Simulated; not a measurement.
All numbers below come from DFT PBE, scalar-relativistic, plane waves, PAW. Settings: cutoff 420 eV, Γ-centred meshes spaced at most about 0.3 Å⁻¹, and about 0.25 Å⁻¹ or finer for metals (2π included), Gaussian smearing. No spin polarisation.

All energies are static (0 K, no zero-point motion).

Two relaxed structures of LaPt2:

A.

Space group Fd-3m:1 (No. 227). a = 7.862 Å, b = 7.862 Å, c = 7.862 Å, α = 90.00°, β = 90.00°, γ = 90.00°
```json
{"atom": "La", "site": "8b", "symmetry": "-43m", "x": "0.0000", "y": "0.0000", "z": "0.5000"}
{"atom": "Pt", "site": "16c", "symmetry": ".-3m", "x": "0.1250", "y": "0.1250", "z": "0.1250"}
```

B.

Space group P4/nmm:1 (No. 129). a = 4.221 Å, b = 4.221 Å, c = 7.405 Å, α = 90.00°, β = 90.00°, γ = 90.00°
```tsv
atom	site	symmetry	x	y	z
La	2c	4mm	0.0000	0.5000	0.3209
Pt	2a	-4m2	0.0000	0.0000	0.0000
Pt	2c	4mm	0.0000	0.5000	0.7395
```

Task: Which would you expect to be lower, and how large is the difference?

Result: A is lower, by 163 meV/atom. A has the cubic Laves (C15) type, space group Fd-3m (No. 227), 20.2 Å³/atom and no gap on its mesh; B has the Cu2Sb type, space group P4/nmm (No. 129), 22.0 Å³/atom and no gap. Counting all near atoms (those within 1.25 times the shortest distance at each site; a plus sign parts nearer from farther groups; a slash parts the counts of unlike sites), A has La 16, Pt 6+6 and B has La 9, Pt 9/12. The denser one is the lower, and pressure would at first widen the difference. Origin: A, reached from a cell as deposited in COD, among other starts; B, invented.

These runs have no spin–orbit coupling, which can matter for Pt. Cells relaxed within their symmetry can be saddle points.
